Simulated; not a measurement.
# K2NiPbN6O12: field gradients at two levels of theory

Cell: an entry of the Crystallography Open Database (COD), its atoms then relaxed with PBE in this cell.

```cif
data_K2NiPbN6O12
_symmetry_space_group_name_H-M 'Fm-3'
_symmetry_Int_Tables_number 202
_cell_length_a 10.5775
_cell_length_b 10.5775
_cell_length_c 10.5775
_cell_angle_alpha 90.000
_cell_angle_beta 90.000
_cell_angle_gamma 90.000
loop_
_atom_site_label
_atom_site_type_symbol
_atom_site_symmetry_multiplicity
_atom_site_Wyckoff_symbol
_atom_site_fract_x
_atom_site_fract_y
_atom_site_fract_z
K K 8 c 0.2500 0.7500 0.2500
Ni Ni 4 a 0.0000 0.0000 0.0000
Pb Pb 4 b 0.5000 0.5000 0.5000
N N 24 e 0.5000 0.8044 0.5000
O O 48 h 0.5000 0.7432 0.6015
```

One atom of each set is listed; the run and its k-mesh use a cell of 22 atoms with edges of 7.48, 7.48, 7.48 Å.

First run. Level of theory: DFT, PBE, plane waves and PAW, scalar-relativistic, collinear spin, 420 eV cutoff, Γ-centred 4×4×4 k-points, Fermi–Dirac smearing 0.02 eV. Start moments as typed (μB): 2 on each Ni, none on the rest.

```json
{"site": "Ni", "V_zz (10²¹ V/m²)": "0.00", "η": "–", "m (μB)": "1.37"}
{"site": "N", "V_zz (10²¹ V/m²)": "-8.93", "η": "0.19", "m (μB)": "0.04"}
{"site": "O", "V_zz (10²¹ V/m²)": "-18.62", "η": "0.66", "m (μB)": "0.01"}
```

Second run. The same atoms and settings, except that a Hubbard term is added (U = 6.0 eV on Ni d).

Q: What does the second run give?

A: 

| site | V_zz | η | change of V_zz | m (μB) |
| --- | --- | --- | --- | --- |
| Ni | 0.00 | – | 0.00 | 1.58 |
| N | -9.46 | 0.21 | -0.53 | 0.03 |
| O | -18.88 | 0.61 | -0.26 | 0.00 |

The largest change of V_zz is on N, from -8.93 to -9.46. In per cent, |V_zz| changes by +6 on N, +1 on O (all sites that start above 0.5). Other sites without a gradient aren't listed.

All moments are parallel here, as the start or the cell imposes; many such compounds order antiparallel, where fields and spin densities carried over to other atoms largely cancel. The magnetic order is the one that the run reached from its start moments, not necessarily the measured one.
For the second run: The largest force is 0.4 eV/Å, so the atoms aren't at the calculated equilibrium and relaxing them would move these values.

Run times: of two timed runs behind this (inputs of 22 atoms), the shorter needed 58 s of wall time and the longer 2 min, on one thread of Intel Xeon Platinum 8488C (Sapphire Rapids). Launch command: `dft run input.yaml --threads 1 --pin off --max-ram 3072MiB --backend cpu --events-out ev --progress --plain --runs-dir out`. The hosts were shared with other jobs. The program was a development build.
